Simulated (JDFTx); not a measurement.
# MnSe (P1) in JDFTx: single point with PBEsol

Aim: the single point of MnSe with PBEsol.

All numbers are computed with JDFTx 1.7.0 (patched build); they aren't measurements. Logs are shortened: lines on timing, memory, paths and dates and some standing lists are left out, and cuts for length are marked. The log counts tension as positive stress, the text compression.

## (1) The cell of the first run

The typed cell holds 2 atoms: a = 3.867 Å, b = 3.867 Å, c = 3.867 Å, α = 60.00°, β = 60.00°, γ = 60.00°.

The cell is a database's computed one.

## (2) Single point, PBEsol, collinear spin, ferromagnetic start (atoms moved at random, drawn with an rms of 0.05 Å)

File MnSe.in:

```
lattice \
    0.0000000000     5.1670623618     5.1670623618 \
    5.1670623618     0.0000000000     5.1670623618 \
    5.1670623618     5.1670623618     0.0000000000
coords-type Lattice
ion Se     0.4918390000     0.4930540000     0.5205100000 1
ion Mn     0.0010200000     0.0131620000    -0.0168520000 1

ion-species pseudo/Se.upf
ion-species pseudo/Mn.upf
elec-cutoff 48 384
elec-ex-corr gga-PBEsol
kpoint-folding 8 8 8
elec-smearing Fermi 0.0018374661
elec-n-bands 25
spintype z-spin
initial-magnetic-moments Mn 4
elec-initial-magnetization 4 no
electronic-SCF nIterations 100 energyDiffThreshold 1e-09
electronic-minimize nIterations 30 energyDiffThreshold 1e-7
converge-empty-states yes
forces-output-coords Cartesian

dump-name run.$VAR
dump End Ecomponents EigStats BandEigs Kpoints Forces Stress
```

Potentials or basis: PseudoDojo-SR-PBEsol-0.4.1-standard with smoothed tails.

Run with:

```sh
$ jdftx -c 1 -i MnSe.in -o MnSe.out
```

Output:

```text
*************** JDFTx 1.7.0 (patched build) ***************

Input parsed successfully to the following command list (including defaults):
[... the input with its defaults ...]

---------- Setting up symmetries ----------

Found 48 point-group symmetries of the bravais lattice
Found 1 space-group symmetries with basis
Applied RMS atom displacement 0 bohrs to make symmetries exact.

---------- Initializing the Grid ----------
R =
[            0      5.16706      5.16706  ]
[      5.16706            0      5.16706  ]
[      5.16706      5.16706            0  ]
unit cell volume = 275.906
G =
[  -0.608004   0.608004   0.608004  ]
[   0.608004  -0.608004   0.608004  ]
[   0.608004   0.608004  -0.608004  ]
Minimum fftbox size, Smin = [  68  68  68  ]
Chosen fftbox size, S = [  70  70  70  ]

---------- Initializing tighter grid for wavefunction operations ----------
R =
[            0      5.16706      5.16706  ]
[      5.16706            0      5.16706  ]
[      5.16706      5.16706            0  ]
unit cell volume = 275.906
G =
[  -0.608004   0.608004   0.608004  ]
[   0.608004  -0.608004   0.608004  ]
[   0.608004   0.608004  -0.608004  ]
Minimum fftbox size, Smin = [  48  48  48  ]
Chosen fftbox size, S = [  48  48  48  ]

---------- Exchange Correlation functional ----------
Initalized PBEsol GGA exchange.
Initalized PBEsol GGA correlation.

---------- Setting up pseudopotentials ----------
Width of ionic core gaussian charges (only for fluid interactions / plotting) set to 0

Reading pseudopotential file 'pseudo/Se.upf':
  'Se' pseudopotential, 'PBESOL' functional
  Generated using ONCVPSP code by D. R. Hamann
  16 valence electrons, 3 orbitals, 6 projectors, 1001 radial grid points, with lMax = 2
    3D    l: 2   occupation: 10.0   eigenvalue: -1.952113
    4S    l: 0   occupation:  2.0   eigenvalue: -0.635470
    4P    l: 1   occupation:  4.0   eigenvalue: -0.239251
  Core radius for overlap checks: 1.83 bohrs.

Reading pseudopotential file 'pseudo/Mn.upf':
  'Mn' pseudopotential, 'PBESOL' functional
  Generated using ONCVPSP code by D. R. Hamann
  15 valence electrons, 4 orbitals, 6 projectors, 1001 radial grid points, with lMax = 2
    3S    l: 0   occupation:  2.0   eigenvalue: -3.147368
    3P    l: 1   occupation:  6.0   eigenvalue: -2.002196
    3D    l: 2   occupation:  5.0   eigenvalue: -0.249683
    4S    l: 0   occupation:  2.0   eigenvalue: -0.188339
  Core radius for overlap checks: 1.55 bohrs.

Initialized 2 species with 2 total atoms.

Folded 1 k-points by 8x8x8 to 512 k-points.

---------- Setting up k-points, bands, fillings ----------
Adding inversion symmetry to k-mesh for non-inversion-symmetric unit cell.
Reduced to 260 k-points under symmetry.
Computing the number of bands and number of electrons
Calculating initial fillings.
nElectrons:  31.000000   nBands: 25   nStates: 520

----- Setting up reduced wavefunction bases (one per k-point) -----
average nbasis = 4383.525 , ideal nbasis = 4382.450

---------- Setting up ewald sum ----------
Optimum gaussian width for ewald sums = 2.346790 bohr.
Real space sum over 1331 unit cells with max indices [  5  5  5  ]
Reciprocal space sum over 2197 terms with max indices [  6  6  6  ]

---------- Allocating electronic variables ----------
Initializing wave functions:  linear combination of atomic orbitals
Note: number of bands (25) exceeds available atomic orbitals (19)
Se pseudo-atom occupations:   s ( 2 )  p ( 4 )  d ( 10 )
Mn (M=4) pseudo-atom majority spin occupations:   s ( 1 0.5 )  p ( 3 )  d ( 5 )
Mn (M=4) pseudo-atom minority spin occupations:   s ( 1 0 )  p ( 3 )  d ( 1.5 )
	FillingsUpdate:  mu: +1.136276401  nElectrons: 31.000000  magneticMoment: [ Abs: 0.24076  Tot: +0.23868 ]
LCAOMinimize: Iter:   0  F: -206.8696429721029801  |grad|_K:  5.150e-03  alpha:  1.000e+00
	FillingsUpdate:  mu: +1.098909339  nElectrons: 31.000000  magneticMoment: [ Abs: 0.40805  Tot: +0.40715 ]
LCAOMinimize: Iter:   1  F: -207.8847658870265320  |grad|_K:  4.738e-03  alpha:  1.098e-01  linmin: -6.382e-02  cgtest:  9.184e-01
LCAOMinimize: 	Predicted alpha/alphaT>3.000000, increasing alphaT to 3.293210e-01.
[... 29 lines of inner loops ...]
LCAOMinimize: Encountered beta<0, resetting CG.
	FillingsUpdate:  mu: +0.428378411  nElectrons: 31.000000  magneticMoment: [ Abs: 4.74448  Tot: +4.74448 ]
LCAOMinimize: Iter:  12  F: -215.2240901382681102  |grad|_K:  5.832e-08  alpha:  8.036e-01  linmin: -2.646e-04  cgtest:  1.805e-03
LCAOMinimize: Converged (|Delta F|<1.000000e-06 for 2 iters).

-------- Electronic minimization -----------
Will mix electronic density at each iteration.
	FillingsUpdate:  mu: +0.428378411  nElectrons: 31.000000  magneticMoment: [ Abs: 4.74448  Tot: +4.74448 ]
	FillingsUpdate:  mu: +0.419698673  nElectrons: 31.000000  magneticMoment: [ Abs: 4.74448  Tot: +4.74448 ]
SCF: Cycle:  0   F: -215.263253460165515   dF: -3.916e-02   |Residual|: 7.818e-02   |deigs|: 1.658e-01
	FillingsUpdate:  mu: +0.411480251  nElectrons: 31.000000  magneticMoment: [ Abs: 4.68943  Tot: +4.68924 ]
SCF: Cycle:  1   F: -215.267099581126217   dF: -3.846e-03   |Residual|: 2.739e-02   |deigs|: 1.576e-02
	FillingsUpdate:  mu: +0.410651445  nElectrons: 31.000000  magneticMoment: [ Abs: 4.69199  Tot: +4.69186 ]
SCF: Cycle:  2   F: -215.267698962796544   dF: -5.994e-04   |Residual|: 9.090e-03   |deigs|: 4.909e-03
	FillingsUpdate:  mu: +0.410314613  nElectrons: 31.000000  magneticMoment: [ Abs: 4.71846  Tot: +4.71840 ]
SCF: Cycle:  3   F: -215.267731828217734   dF: -3.287e-05   |Residual|: 3.735e-03   |deigs|: 1.277e-03
	FillingsUpdate:  mu: +0.410361205  nElectrons: 31.000000  magneticMoment: [ Abs: 4.72959  Tot: +4.72948 ]
SCF: Cycle:  4   F: -215.267733288440297   dF: -1.460e-06   |Residual|: 1.507e-03   |deigs|: 2.020e-04
	FillingsUpdate:  mu: +0.410431662  nElectrons: 31.000000  magneticMoment: [ Abs: 4.72835  Tot: +4.72827 ]
SCF: Cycle:  5   F: -215.267733719788367   dF: -4.313e-07   |Residual|: 5.606e-04   |deigs|: 1.055e-04
	FillingsUpdate:  mu: +0.410456153  nElectrons: 31.000000  magneticMoment: [ Abs: 4.72752  Tot: +4.72743 ]
SCF: Cycle:  6   F: -215.267733820093639   dF: -1.003e-07   |Residual|: 1.442e-04   |deigs|: 6.433e-05
	FillingsUpdate:  mu: +0.410457969  nElectrons: 31.000000  magneticMoment: [ Abs: 4.72755  Tot: +4.72746 ]
SCF: Cycle:  7   F: -215.267733849126273   dF: -2.903e-08   |Residual|: 7.636e-05   |deigs|: 1.099e-04
	FillingsUpdate:  mu: +0.410469978  nElectrons: 31.000000  magneticMoment: [ Abs: 4.72752  Tot: +4.72744 ]
SCF: Cycle:  8   F: -215.267733858830923   dF: -9.705e-09   |Residual|: 2.063e-05   |deigs|: 8.537e-05
	FillingsUpdate:  mu: +0.410471324  nElectrons: 31.000000  magneticMoment: [ Abs: 4.72755  Tot: +4.72746 ]
SCF: Cycle:  9   F: -215.267733861508731   dF: -2.678e-09   |Residual|: 8.279e-06   |deigs|: 1.564e-04
	FillingsUpdate:  mu: +0.410471810  nElectrons: 31.000000  magneticMoment: [ Abs: 4.72754  Tot: +4.72746 ]
SCF: Cycle: 10   F: -215.267733862553627   dF: -1.045e-09   |Residual|: 7.648e-06   |deigs|: 1.222e-04
	FillingsUpdate:  mu: +0.410472546  nElectrons: 31.000000  magneticMoment: [ Abs: 4.72754  Tot: +4.72746 ]
SCF: Cycle: 11   F: -215.267733862850093   dF: -2.965e-10   |Residual|: 2.184e-06   |deigs|: 4.891e-05
	FillingsUpdate:  mu: +0.410472682  nElectrons: 31.000000  magneticMoment: [ Abs: 4.72754  Tot: +4.72746 ]
SCF: Cycle: 12   F: -215.267733862974325   dF: -1.242e-10   |Residual|: 9.031e-07   |deigs|: 1.066e-04
SCF: Converged (|Delta E|<1.000000e-09 for 2 iters).

Setting wave functions to eigenvectors of Hamiltonian
Converging empty states (this may take a while): |deigs|: 3.011e-04

# Stress tensor in Cartesian coordinates [Eh/a0^3]:
[  0.000191856  2.78001e-07 -3.09873e-07  ]
[  2.78001e-07  0.000181342 -5.71822e-07  ]
[ -3.09873e-07 -5.71822e-07  0.000179979  ]

# Ionic positions in lattice coordinates:
ion Se   0.491839000000000   0.493054000000000   0.520510000000000 1
ion Mn   0.001020000000000   0.013162000000000  -0.016852000000000 1

# Forces in Cartesian coordinates:
force Se  -0.001772826460647  -0.002993898419309   0.003130585235145 1
force Mn   0.001777749970952   0.002999601718876  -0.003128213979494 1

# Energy components:
   Eewald =     -131.9142679162684999
       EH =       65.0954735141523599
     Eloc =     -187.7448386316239350
      Enl =      -60.1621432366814801
      Exc =      -42.1692815608541025
 Exc_core =       14.6451831676115791
       KE =      126.9823805181788003
-------------------------------------
     Etot =     -215.2674941454852160
       TS =        0.0002397174891086
-------------------------------------
        F =     -215.2677338629743247

IonicMinimize: Iter:   0  F: -215.267733862974325  |grad|_K:  2.703e-03
IonicMinimize: None of the convergence criteria satisfied after 0 iterations.

#--- Lowdin population analysis ---
# oxidation-state Se -0.819
# magnetic-moments Se +0.181
# oxidation-state Mn +0.973
# magnetic-moments Mn +4.507

Dumping 'run.eigStats' ...
	eMin: -2.590822 at state 0 ( [ +0.000000 +0.000000 +0.000000 ] spin 1 )
	HOMO: +0.410218 at state 162 ( [ +0.375000 +0.000000 +0.000000 ] spin 1 )
	mu  : +0.410473
	LUMO: +0.410547 at state 496 ( [ +0.500000 +0.125000 -0.375000 ] spin -1 )
	eMax: +1.022163 at state 452 ( [ +0.375000 +0.375000 -0.250000 ] spin -1 )
	HOMO-LUMO gap: +0.000329
	Optical gap  : +0.000913 at state 162 ( [ +0.375000 +0.000000 +0.000000 ] spin 1 )
Done!
```

Run time: 58 min. Hardware: 1 thread of Intel Xeon Platinum 8259CL at 2.50GHz (Skylake/Cascade Lake), shared host; peak memory 2.2 GiB.

What came out:

* Free energy: -5857.7335 eV
* Pressure: -5.4 GPa
* Largest force: 0.241 eV/Å
* Band gap on the k mesh: none (metal or under the smearing width)
* Net moment: 4.73 μB per cell
* Absolute moment: 4.73 μB per cell
* Site moments: Se +0.18; Mn +4.51 μB
* Loewdin charges: Se -0.82; Mn +0.97 e

Forces in eV/Å, atoms in the order of the input:
```
Se  -0.091 -0.154  0.161
Mn   0.091  0.154 -0.161
```

Caveat: the atomic charges don't sum to the cell's charge; a cell with one magnetic atom can't hold antiferromagnetic order, which such compounds often take; semilocal functionals often make such compounds metallic where correlation or magnetic order opens a gap, which also shifts bond lengths.
